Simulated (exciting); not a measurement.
AlIr:

```
Ir Al
1.0
     2.99455    0.00000    0.00000
     0.00000    2.99455    0.00000
     0.00000    0.00000    2.99455
Ir Al
1 1
Direct
  0.50000 0.50000 0.50000
  0.00000 0.00000 0.00000
```

The cell comes from a database or a generator and needn't be the stable form of this composition.

- Program: exciting sodium
- Task: single point
- Functional: PBEsol
- Potentials or basis: all-electron LAPW+lo, shipped species files, valence relativity iora*
- rgkmax: 7.8
- k mesh: 9 × 9 × 9
- Occupations: fermi-dirac, width 0.05 eV
- Spin: no spin polarisation
- gmaxvr (cutoff of density and potential): 14 1/bohr
- lmaxapw (and lmaxmat): 10
- lmaxvr: 8
- nempty: 14
- Valence relativity: iora*
- epsengy: 1e-05 Ha
- epspot: 1e-05 Ha
- maxscl: 60
- Muffin-tin radii: Ir 2.3, Al 2.0 bohr

On this cell: largest force zero by symmetry; band gap on the k mesh none (metal or under the smearing width).

The same run follows on a disturbed copy (atoms moved at random, drawn with an rms of 0.05 Å):

```
CELL_PARAMETERS angstrom
2.99455 0.00000 0.00000
0.00000 2.99455 0.00000
0.00000 0.00000 2.99455
ATOMIC_POSITIONS crystal
Ir 0.51315 0.50354 0.48606
Al 0.01366 0.99960 0.00045
```

What changes?

The energy (extrapolated to zero smearing) moves by +3.5 meV/atom; largest force 0.328 eV/Å; band gap on the k mesh none (metal or under the smearing width).

Forces in eV/Å, atoms in the order of the input:
```
Ir   0.012 -0.086  0.316
Al  -0.012  0.086 -0.316
```

Caveats: the free energy is that total less TS from the occupations.

Run times: of two timed runs behind this (PBEsol single point; inputs of 2 atoms), the shorter took 1.8 min of wall time and the longer 22 min, on one thread of Intel Xeon at 2.5 GHz (Skylake/Cascade Lake). Launch command: `OMP_NUM_THREADS=1 exciting_smp`. The hosts were shared with other jobs.
